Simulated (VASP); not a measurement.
InAs, 4 atoms in the cell. The structure is hexagonal, space group P6_3mc (No. 186). The conventional cell has a = 4.311 Å, b = 4.311 Å, c = 7.089 Å, α = 90.00°, β = 90.00°, γ = 120.00°. Around In (site symmetry 3m) lie 4 As at 2.64 to 2.65 Å. Around As (site symmetry 3m) lie 4 In at 2.64 to 2.65 Å. Measurements of this composition are mostly on another form, of space group No. 216.

```yaml
Program: VASP 6.6.1
Task: relaxation of cell and atoms
Functional: vdW-DF2
Potentials_or_basis: VASP PAW PBE potentials, release 64 (In_d, As)
Cutoff: 600 eV
k_mesh: 7 × 7 × 4
Occupations: fermi-dirac, width 0.05 eV
Spin: no spin polarisation
Further_INCAR_settings: ALGO = Normal; EDIFF = 1e-07; IBRION = 2; EDIFFG = -0.01; NSW = 40; ISIF = 3
```

Potentials or basis: VASP PAW PBE potentials, release 64 (In_d, As).

Run with:

```console
$ cat potpaw_PBE.64/In_d/POTCAR potpaw_PBE.64/As/POTCAR > POTCAR
$ mpirun -np 1 vasp_std > vasp.out
```

Hardware: 1 thread of Intel(R) Xeon(R) Platinum 8488C (Sapphire Rapids), on a shared host.

Estimate the wall time of this run.

Wall time 10 min on 1 thread of Intel(R) Xeon(R) Platinum 8488C (Sapphire Rapids), on a shared host, peak memory 0.69 GiB. Counts: scf iterations 58, k points 24, ion steps 5.
